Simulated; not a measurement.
## Si₂Mo: field gradients at two levels of theory

Cell: a computed structure from the Materials Project (it need not be an observed phase), taken as it stands.

```
Si Mo
1.0
    -1.60213    1.60213    3.90810
     1.60213   -1.60213    3.90810
     1.60213    1.60213   -3.90810
Si Mo
2 1
Direct
  0.66457 0.66457 0.00000
  0.33543 0.33543 0.00000
  0.00000 0.00000 0.00000
```

Sites (sets of like atoms) are named by element and the number of their first atom in this list.

First run. The numbers come from a DFT calculation (PBE, plane waves and PAW, scalar-relativistic, 420 eV cutoff, Γ-centred 13×13×13 k-points, Fermi–Dirac smearing 0.05 eV).

| site | atom | V_zz (10²¹ V/m²) | η |
| --- | --- | --- | --- |
| Si | 1 | -1.19 | 0.00 |
| Mo | 3 | -6.74 | 0.00 |

Second run. The same atoms and settings, except that the functional is r2SCAN, the cutoff is 500 eV and the mesh is 14×14×14.

Problem. What does the second run give?

Solution. 

```
site  atom   V_zz     η  change of V_zz
  Si     1  -1.22  0.00           -0.03
  Mo     3  -6.87  0.00           -0.13
```

The largest change of V_zz is on Mo, from -6.74 to -6.87. In per cent, |V_zz| changes by +2 on Mo (all sites that start above 2).

Without spin–orbit coupling (the program notes it for Mo) the gradients can shift by some per cent, and by up to a factor of two, as the program warns.
For the first run: At this cell the principal stresses reach 5 GPa in size with PBE, which can matter for small gradients.

Timing: of two timed runs behind this (inputs of 3 atoms), the shorter took 11 s of wall time and the longer 32 s, on one thread of Arm Neoverse V2. Launch command: `dft run input.yaml --threads 1 --pin off --max-ram 3072MiB --backend cpu --events-out ev --progress --plain --runs-dir out`. The hosts were shared, so the times are rough. The program was a development build.
